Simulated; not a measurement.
**LuB₂Ru: reading a single point**

```
CELL_PARAMETERS angstrom
5.77862 0.00000 0.00000
0.00000 5.20165 0.00000
0.00000 0.00000 6.25113
ATOMIC_POSITIONS crystal
Lu 0.01050 0.25000 0.16480
Lu 0.48950 0.75000 0.66480
Lu 0.51050 0.25000 0.33520
Lu 0.98950 0.75000 0.83520
Ru 0.18160 0.25000 0.68240
Ru 0.31840 0.75000 0.18240
Ru 0.68160 0.25000 0.81760
Ru 0.81840 0.75000 0.31760
B 0.35800 0.08400 0.96400
B 0.14200 0.91600 0.46400
B 0.85800 0.41600 0.53600
B 0.64200 0.58400 0.03600
B 0.64200 0.91600 0.03600
B 0.85800 0.08400 0.53600
B 0.14200 0.58400 0.46400
B 0.35800 0.41600 0.96400
```

The numbers come from plane-wave PAW DFT: PBE, no spin polarisation, 420 eV, 6×6×5 Γ-centred k points, fermi-dirac occupations (width 0.1 eV). Nothing was relaxed.

Task: How is the charge shared?

Result: Bader charges in e: Lu +1.55, B -0.58, Ru -0.40. In the mean Lu gives up most and B takes most.

Task: Is it stable against the elements?

Result: -0.63 eV an atom against the elements' usual phases (free molecules for gases, crystals otherwise, with no correction for O₂ or N₂), so it is bound against them; other compounds may still compete. Relaxing would lower it.

Task: Where is the largest force?

Result: The largest is on B16 (and as large on other atoms): 0.60 eV/Å, components (0.50, 0.31, 0.08). It makes 122° with the line to a nearest neighbour, B9 at 1.73 Å.

Task: What happens at the Fermi level?

Result: It is a metal, with about 9.8 states/eV a cell as the mean within 0.25 eV of the Fermi level, mostly Ru d (51 %), B p (26 %) and Lu d (17 %).

Origin: a database entry at a rescaled volume. Caveats: many states at the Fermi level without spin polarisation, so a magnetic state may lie lower.

Cost: the run behind this (16 atoms in its input) took 3 min of wall time on one thread (processor not recorded). The program was a development build.
